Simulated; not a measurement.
The calculation used DFT, PBE, all-electron PAW with datasets made for the crystal, scalar-relativistic.

Fixed geometries (conventional cell, sites, source; prototypes and MP cells may be hypothetical) and settings:

Te2W: Fm-3m, a = 6.66 Å, b = 6.66 Å, c = 6.66 Å, α = 90.00°, β = 90.00°, γ = 90.00°; W 4a (0.000 0.000 0.000), Te 8c (0.250 0.750 0.750); fluorite type, relaxed by us; 9×9×9 k mesh, smearing 0.08 eV, no spin
CoTe: P6_3/mmc, a = 3.89 Å, b = 3.89 Å, c = 5.36 Å, α = 90.00°, β = 90.00°, γ = 120.00°; Co 2a (0.000 0.000 0.000), Te 2c (0.333 0.667 0.250); COD 9008887, reported, may be off; 11×11×7 k mesh, smearing 0.05 eV, cell moment 0.0 μB from parallel starts
HfTe2: Fm-3m, a = 7.09 Å, b = 7.09 Å, c = 7.09 Å, α = 90.00°, β = 90.00°, γ = 90.00°; Hf 4a (0.000 0.000 0.000), Te 8c (0.250 0.750 0.750); fluorite type, relaxed by us; 9×9×9 k mesh, smearing 0.08 eV, no spin
ScTe: P6_3/mmc, a = 4.12 Å, b = 4.12 Å, c = 6.74 Å, α = 90.00°, β = 90.00°, γ = 120.00°; Sc 2a (0.000 0.000 0.000), Te 2c (0.333 0.667 0.250); COD 9008917, reported, may be off; 10×10×6 k mesh, smearing 0.05 eV, no spin

The contact density is the mean electron density over the nuclear volume; datasets are made for each crystal, so small differences are uncertain.

Semilocal functionals give too small gaps and can close them; gaps under 0.4 eV may also close off the mesh.

No spin–orbit coupling, which matters for the heavy atoms here.

The table gives the contact density at Te, relative to Te2W (Fm-3m).

```csv
compound,Δρ(0),gap
Te2W (Fm-3m),0.00 e/Å³,none
CoTe (P6_3/mmc),-25.72 e/Å³,none
HfTe2 (Fm-3m),?,none
ScTe (P6_3/mmc),?,none
```

Q: Give the missing entry: row "HfTe2 (Fm-3m)", column "Δρ(0)".

A: -7.92 e/Å³.

Q: Give the missing entry: row "ScTe (P6_3/mmc)", column "Δρ(0)".

A: -48.97 e/Å³.

Cost: 4 timed runs behind this (inputs of 3 to 4 atoms) took 43 s to 2.1 min of wall time each, on one thread of AMD EPYC 7R43 (Zen 3) or Intel Xeon Platinum 8375C (Ice Lake), where recorded. Some hosts were shared with other jobs. The program was a development build.
